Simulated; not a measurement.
Task: a single point from an input typed as a dict of BaSi₂, space group P6/mmm, with the program, Python API. Give the script and its output. Level of theory: PBEsol, PAW, cutoff 510 eV, 6×6×5 k-points, cold smearing of 0.15 eV.

```cif
data_structure
_symmetry_space_group_name_H-M 'P 1'
_symmetry_Int_Tables_number 1
_cell_length_a 4.3900
_cell_length_b 4.3900
_cell_length_c 4.8300
_cell_angle_alpha 90.000
_cell_angle_beta 90.000
_cell_angle_gamma 120.000
_cell_volume 80.61
loop_
_atom_site_label
_atom_site_type_symbol
_atom_site_fract_x
_atom_site_fract_y
_atom_site_fract_z
_atom_site_occupancy
Ba1 Ba 0.00000 0.00000 0.00000 1
Si1 Si 0.33333 0.66667 0.50000 1
Si2 Si 0.66667 0.33333 0.50000 1
```

The script, `deck_basi2.py`:
```python
"""BaSi2 from an input typed as a mapping."""

import dft as az


def main() -> None:
    config = {
        "crystal": {
            "lattice": [[4.39, 0.0, 0.0], [-2.195, 3.801852, 0.0], [0.0, 0.0, 4.83]],
            "atoms": [
                {"symbol": "Ba", "position": [0.0, 0.0, 0.0]},
                {"symbol": "Si", "position": [0.333333, 0.666667, 0.5]},
                {"symbol": "Si", "position": [0.666667, 0.333333, 0.5]},
            ],
        },
        "kpoints": {"mp_grid": {"grid": [6, 6, 5]}},
        "hamiltonian": {"xc": "pbesol"},
        "scf": {"occupations": {"method": "cold", "width": 0.15}},
        "basis": {"ecutwfc": "510 eV"},
        "output": {"stress": True, "eigenvalues": True},
    }

    res = az.Session.from_dict(config).plan().execute()
    data = res.report

    print("%-22s %14.5f eV" % ("F = E - TS", data["free_energy_ev"]))
    print("%-22s %14.5f eV" % ("E", data["internal_energy_ev"]))
    print("%-22s %14.5f eV" % ("Harris-Foulkes", data["harris_foulkes_ev"]))
    print("%-22s %14.5f eV" % ("Fermi level", data["fermi_energy_ev"]))

    edges = data.get("band_edges_ev")
    if edges:
        print(f"band edges on the mesh: {edges[0]:.3f} and {edges[1]:.3f} eV, gap {edges[1] - edges[0]:.3f} eV")
    else:
        print("no band edges reported (a metal, or a gap too narrow for this smearing); Fermi level", round(data["fermi_energy_ev"], 3), "eV")

    fermi = data["fermi_energy_ev"]
    print("levels less the Fermi level (eV) at the first k-points")
    for k, levels in list(zip(data["kpoints_frac"], data["eigenvalues_ev"]))[:4]:
        print("k = ({:.3f}, {:.3f}, {:.3f})".format(*k))
        print("   ", " ".join(f"{e - fermi:.3f}" for e in levels))

    print("energy terms (eV)")
    for term, value in data["components"].items():
        if abs(value) > 1e-9:
            print(f"  {term:26s} {value:16.5f}")


if __name__ == "__main__":
    main()
```

Running `python deck_basi2.py` prints:
```text
DeckWarning: the atoms were moved onto the symmetric positions of the space group found under crystal.symmetry.tolerance 1.0e-5 (fractional; no operation is sought that the atoms, as they stand in a round, miss by more than twice it, and no atom is moved by as much as it), and the run uses the moved positions. Before a round's move an operation carried an atom to 4.39e-6 Å from where it should land, the largest such distance. Atom 1 (counting from 0) moved farthest, by 2.53e-6 Å; the longest [...]
F = E - TS                -7106.66267 eV
E                         -7106.65704 eV
Harris-Foulkes            -7106.66267 eV
Fermi level                   7.85442 eV
no band edges reported (a metal, or a gap too narrow for this smearing); Fermi level 7.854 eV
levels less the Fermi level (eV) at the first k-points
k = (0.000, 0.000, 0.000)
    -27.481 -12.839 -12.525 -12.525 -10.234 -2.248 -2.248 -1.837 -1.634 -0.119 1.648 1.648 3.961
k = (0.000, 0.000, 0.200)
    -27.478 -13.056 -12.518 -12.518 -9.856 -2.607 -2.158 -2.158 -1.746 0.903 1.042 1.042 3.166
k = (0.000, 0.000, 0.400)
    -27.473 -13.337 -12.505 -12.505 -9.271 -3.623 -1.994 -1.994 -1.577 0.444 0.444 2.289 2.289
k = (0.000, 0.167, 0.000)
    -27.471 -12.809 -12.719 -12.558 -9.880 -4.206 -2.417 -1.739 -0.352 0.314 1.675 2.148 2.570
energy terms (eV)
  e_band                            -31.55994
  e_kinetic                         245.95110
  e_local                          -307.82184
  e_nonlocal                        109.37559
  e_hartree                          95.08743
  e_xc                             -275.39652
  e_vxc                            -228.18674
  e_paw                           -6137.45549
  e_vpaw                            -41.05427
  e_augmentation_tail                 0.00001
  e_ewald                          -836.61186
  e_core_change                       0.21455
  e_smearing                         -0.00564
```
(Warnings from the package without file and line, shortened, repeats left out.)

Notes:
- Absolute energies stand on the zero of these potentials, so only differences at equal settings mean something. A total without «per atom» is that of the cell as typed.
- The energy terms are those on the plane-wave grid, with the one-centre PAW part apart; e_band, e_vxc and e_vpaw aren't summands of the total.
- The computed bands are complete only to about 2.2 eV above the Fermi level.
- For a metal this k-point mesh is coarse: on a finer one energies can move by several to tens of meV an atom and pressures by half a GPa or more, differences at one mesh by less.
- The zero of the levels is a convention of the potentials, so an absolute Fermi energy is no work function.
- The starting cell is as deposited in a crystallographic database; the results hold for this polymorph, which needn't be the stable one.
- Levels are Kohn-Sham eigenvalues on this mesh, without spin-orbit coupling.
- Hardware and time: 2.5 s on 1 thread of Arm Neoverse V1 (shared host), peak memory 0.4 GiB.

(Lines on the test bed's own set-up are left out of the output.)
